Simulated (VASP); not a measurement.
# Find the fault: TiB₂, vacuum levels of a slab or layer

TiB₂, slab, 6 atoms in the cell. PBE; PAW potentials Ti_sv, B (PBE set).

The run ends normally, but its results are wrong: face levels off by up to 4.253 eV; energy lower by 173.0 meV/atom; forces off by up to 0.856 eV/Å.

The input:

INCAR:
```
SYSTEM = TiB2
ALGO = Normal
AMIN = 0.01
DIPOL = 0.5 0.5 0.5
EDIFF = 1E-6
ENCUT = 420
GGA = PE
IDIPOL = 3
ISMEAR = 0
KPAR = 4
LASPH = .TRUE.
LCHARG = .FALSE.
LDIPOL = .TRUE.
LREAL = .FALSE.
LVACPOTAV = .TRUE.
LVHAR = .TRUE.
LWAVE = .FALSE.
NELM = 150
PREC = Accurate
SIGMA = 0.1
```

KPOINTS:
```
Automatic mesh
0
Gamma
  8 8 1
  0 0 0
```

POSCAR:
```
TiB2
1.0
    3.0310526374      0.0000000000      0.0000000000
   -1.5155263187      2.6249685841      0.0000000000
    0.0000000000      0.0000000000      7.8448022759
Ti B
2 4
Direct
    0.0000000000      0.0000000000      0.3970698027
    0.0000000000      0.0000000000      0.8087905919
    0.6666666700      0.3333333300      0.1912094081
    0.3333333300      0.6666666700      0.1912094081
    0.6666666700      0.3333333300      0.6029301973
    0.3333333300      0.6666666700      0.6029301973
```

Commands:
```
cat potpaw_PBE.64/Ti_sv/POTCAR potpaw_PBE.64/B/POTCAR > POTCAR
mpirun -np 4 vasp_std > vasp.out
```

## Answer

Cause: vacuum far too thin for the dipole correction.

Vacuum (Å): 3 becomes 15.

Changes that mend it:
```
(POSCAR)
-    0.0000000000      0.0000000000      7.8448022759
+    0.0000000000      0.0000000000     19.8448022759
-    0.0000000000      0.0000000000      0.3970698027
-    0.0000000000      0.0000000000      0.8087905919
-    0.6666666700      0.3333333300      0.1912094081
-    0.3333333300      0.6666666700      0.1912094081
-    0.6666666700      0.3333333300      0.6029301973
-    0.3333333300      0.6666666700      0.6029301973
+    0.0000000000      0.0000000000      0.4593109050
+    0.0000000000      0.0000000000      0.6220672851
+    0.6666666700      0.3333333300      0.3779327149
+    0.3333333300      0.6666666700      0.3779327149
+    0.6666666700      0.3333333300      0.5406890950
+    0.3333333300      0.6666666700      0.5406890950
```

The working inputs serve as the yardstick here. Their own meshes and cutoffs needn't be converged.

Timing: 3 timed runs behind this needed 5.2 s to 17 min of wall time each, on 4 MPI ranks of AMD EPYC 9R45 (Zen 5). Of these: PBE relaxation, 17 min. The hosts were shared with other jobs.
